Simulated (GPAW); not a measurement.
Runs of GPAW 26.7.0 on TiAu. Symmetry: Pmma, No. 51, orthorhombic system. Conventional cell: a = 4.615 Å, b = 2.955 Å, c = 4.948 Å, α = 90.00°, β = 90.00°, γ = 90.00°. Around Au (site symmetry mm2) lie 8 Ti at 2.83 to 2.90 Å and 4 Au at 2.89 to 2.96 Å. Ti (site symmetry mm2) is surrounded by 8 Au at 2.83 to 2.90 Å and 4 Ti at 2.91 to 2.96 Å. The cell is a database's computed one.

| task | level | potentials or basis | spin | k mesh | band path | band points | spin axis theta (degrees) | spin axis phi (degrees) | soc after scf | pressure (GPa) | largest force (eV/Å) |
| --- | --- | --- | --- | --- | --- | --- | --- | --- | --- | --- | --- |
| band structure | LDA | the program's PAW data sets (release 1.2.1) made for this functional, pw | off | 4 × 6 × 4 | GXSYGZURTZ,YT,UX,SR | 80 | - | - | - | -9.5 | (a) |
| band structure | PBEsol | PAW data sets generated in the run's folder for this functional, pw | SOC, no magnetisation | 6 × 9 × 6 | GXSYGZURTZ,YT,UX,SR | 100 | 90 | 0 | second variation | -5.1 | 0.32 |
| band structure | PBEsol | PAW data sets generated in the run's folder for this functional, pw | off | 4 × 6 × 4 | GXSYGZURTZ,YT,UX,SR | 80 | - | - | - | -5.2 | 0.32 |
| single point | PBEsol | PAW data sets generated in the run's folder for this functional, pw | off | 6 × 9 × 6 | - | - | - | - | - | -5.1 | 0.32 |

Alike in all rows: cell as given; cutoff (eV) 600; smearing fermi-dirac 0.05 eV.

Problem. Estimate the missing entries.

Solution. (a) 0.33.

Caveats: with these Cu and Au data sets, volumes or pressures lay over 1.5 % or 2 GPa off other programs in two to four cells of ten; spin-orbit coupling was added after a scalar SCF, so levels and gaps hold it while energy, forces, pressure and moments don't (some runs).

Not every run made on this cell is shown here.

Wall times with 4 atoms in the input: LDA band structure, 2.9 min; PBEsol band structure (2 runs), 2.8 to 3 min each; PBEsol single point, 3.1 min. They ran on one thread of Arm Neoverse V2 or Intel Xeon 6975P-C (Granite Rapids). This isn't a like-for-like benchmark. The hosts were shared with other jobs, which can slow a run.
